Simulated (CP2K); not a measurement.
# HgS under changes of volume

One of the cells (21.736 Å³/atom); the others are scaled copies at fixed shape and fractional positions:

```
Hg S
1.0
     3.94674    0.00000    0.00000
     1.97337    3.41798    0.00000
     1.97337    1.13933    3.22250
Hg S
1 1
Direct
  0.00000 0.00000 0.00000
  0.50000 0.50000 0.50000
```

Measurements of this composition are mostly on another form, of space group No. 152.

```yaml
Program: CP2K 2026.2
Functional: PBEsol
Potentials_or_basis: POTENTIAL_UZH Hg GTH-PBE-q12, S GTH-PBE-q6; TZVP-MOLOPT-PBE-GTH basis
Density_cutoff: 6123 eV
k_mesh: 8 × 8 × 8
Occupations: fermi-dirac, width 0.0259 eV
Spin: no spin polarisation
```

```tsv
volume (Å³/atom)	energy over the lowest point (meV/atom)	pressure (GPa)
20.431	0.00	0.5
20.866	1.05	-1.2
21.301	6.40	-2.7
21.736	15.52	-4.0
22.170	27.96	-5.1
22.605	?	?
23.040	61.14	-7.0
```

What does the run at 22.605 Å³/atom give?

Energy over the lowest point 43.28 meV/atom; pressure -6.1 GPa.

Worked out: A Birch-Murnaghan fit of order 3 (a polynomial in V^(-2/3)) to the other rows has its minimum at 20.55 Å³/atom with B0 = V·E''(V) = 83 GPa and B' = 5.2. It gives 43.28 meV/atom at 22.605 Å³/atom, against the run's 43.28, and -dE/dV = -6.1 GPa, against -6.1.

Energies are extrapolated to zero smearing.

Caveats: the potentials were made for another functional, which shifts forces and pressure; the basis of atomic orbitals isn't converged, which shifts pressures, moduli and gaps.

Cost: 7 timed runs behind this (PBEsol single point; inputs of 2 atoms) took 16 to 24 s of wall time each (median 21 s), on 2 threads of Arm Neoverse V1. Launch command: `OMP_NUM_THREADS=2 cp2k.psmp -i hgs_eos.inp -o hgs_eos.out`. The hosts were shared with other jobs, which can slow a run.
